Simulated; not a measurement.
Density of states of MnSe (Fm-3m, a = 5.246 Å, b = 5.246 Å, c = 5.246 Å, α = 90.00°, β = 90.00°, γ = 90.00°), in states per eV and primitive cell, averaged over bins of 0.5 eV. Theory: DFT PBEsol, scalar-relativistic, plane waves, PAW.

Plane waves to 420 eV, a k mesh through Γ of 14×14×14 on the computed 2-atom cell and Gaussian smearing (0.10 eV); collinear spin from starting moments 4.38 0 μB.

The cell is relaxed at this level. The states (both spins) are summed by tetrahedra on a 21×21×21 mesh at the self-consistent density. Energies are bin centres; the table starts no lower than −8 eV and ends at 6 eV, or lower where the solved bands end.

It is a metal at this level.

```
E − E_F (eV) total Mn 3d down Mn 3d up Se 4p up Se 4p down Mn 4s up Mn 4s down
       -7.30   0.16        0.00      0.02      0.11        0.00      0.03        0.00
       -6.80   0.56        0.01      0.07      0.31        0.07      0.08        0.02
       -6.30   1.29        0.02      0.14      0.68        0.26      0.09        0.06
       -5.80   1.35        0.06      0.08      0.23        0.81      0.02        0.10
       -5.30   1.18        0.03      0.31      0.51        0.25      0.02        0.03
       -4.80   2.41        0.05      1.04      0.86        0.39      0.01        0.02
       -4.30   1.49        0.08      0.52      0.36        0.48      0.00        0.02
       -3.80   1.37        0.18      0.26      0.12        0.76      0.00        0.02
       -3.30   2.88        0.35      1.24      0.10        1.14      0.01        0.01
       -2.80   3.71        0.10      3.13      0.10        0.33      0.03        0.00
       -2.30   2.10        0.04      1.47      0.29        0.13      0.09        0.00
       -1.80   0.98        0.01      0.53      0.32        0.05      0.03        0.00
       -1.30   0.79        0.01      0.35      0.37        0.00      0.02        0.00
       -0.80   0.73        0.12      0.25      0.30        0.01      0.01        0.00
       -0.30   0.89        0.33      0.19      0.27        0.02      0.01        0.00
        0.20   1.51        0.97      0.15      0.26        0.03      0.00        0.01
        0.70   2.87        2.42      0.08      0.13        0.06      0.02        0.05
        1.20   3.39        3.00      0.00      0.01        0.15      0.04        0.11
        1.70   1.18        0.85      0.00      0.01        0.15      0.06        0.03
        2.20   0.87        0.49      0.00      0.02        0.15      0.08        0.03
        2.70   0.75        0.30      0.00      0.03        0.13      0.10        0.05
        3.20   0.63        0.10      0.01      0.05        0.06      0.12        0.07
        3.70   0.75        0.02      0.01      0.06        0.03      0.15        0.09
        4.20   0.93        0.04      0.01      0.08        0.05      0.15        0.12
        4.70   0.85        0.04      0.00      0.03        0.05      0.06        0.13
        5.20   0.93        0.03      0.01      0.03        0.05      0.04        0.11
        5.70   1.18        0.03      0.01      0.03        0.05      0.04        0.09
```

The columns after the total are the main Löwdin projections on the occupied valence shells of the potentials; 2 others are left out. The rest of the total lies in those, in shells that are empty in the free atom, which aren't projected, and between the atoms.

The cell holds one magnetic atom, so it can only be ferromagnetic; an antiferromagnetic order may lie lower.

Only this magnetic start was tried.

Timing: 3 timed runs behind this (inputs of 2 to 29 atoms) took 6.6 to 70 s of wall time each, on 1 to 8 threads of Intel Xeon Platinum 8488C (Sapphire Rapids), where recorded. Some hosts were shared with other jobs. The program was a development build.
